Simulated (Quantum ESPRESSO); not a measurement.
CaS (Oldhamite), 2 atoms in the cell. The structure is cubic, space group Fm-3m (No. 225). Conventional cell: a = 5.686 Å, b = 5.686 Å, c = 5.686 Å, α = 90.00°, β = 90.00°, γ = 90.00°. Around Ca (site symmetry m-3m) lie 6 S at 2.84 Å. Around S (site symmetry m-3m) lie 6 Ca at 2.84 Å. 

```yaml
Program: Quantum ESPRESSO 7.5
Task: band structure
Functional: PBEsol
Potentials_or_basis: GBRV 1.5 PBEsol
Cutoff: 612 eV
Density_cutoff: 4898 eV
k_mesh: 8 × 8 × 8
Occupations: fermi-dirac, width 0.05 eV
Spin: no spin polarisation
Mixing_beta: 0.5
Most_SCF_iterations: 120
SCF_threshold: 4e-10 Ry
```

Potentials or basis: GBRV 1.5 PBEsol.

Launch:

```sh
$ OMP_NUM_THREADS=1 mpirun -n 2 pw.x -nk 2 -in pw.in > pw.out
$ OMP_NUM_THREADS=1 mpirun -n 2 pw.x -nk 2 -in bands.in > bands.out
```

Hardware: 2 MPI ranks on Arm Neoverse V2 (shared host).

Question: How long does it take, and how much memory?

Answer: Wall time 27 s on 2 MPI ranks on Arm Neoverse V2, on a shared host, peak memory 0.22 GiB a rank. Counts: scf iterations 9, k pools 2, bands 14, k points 29, g dense 35749.
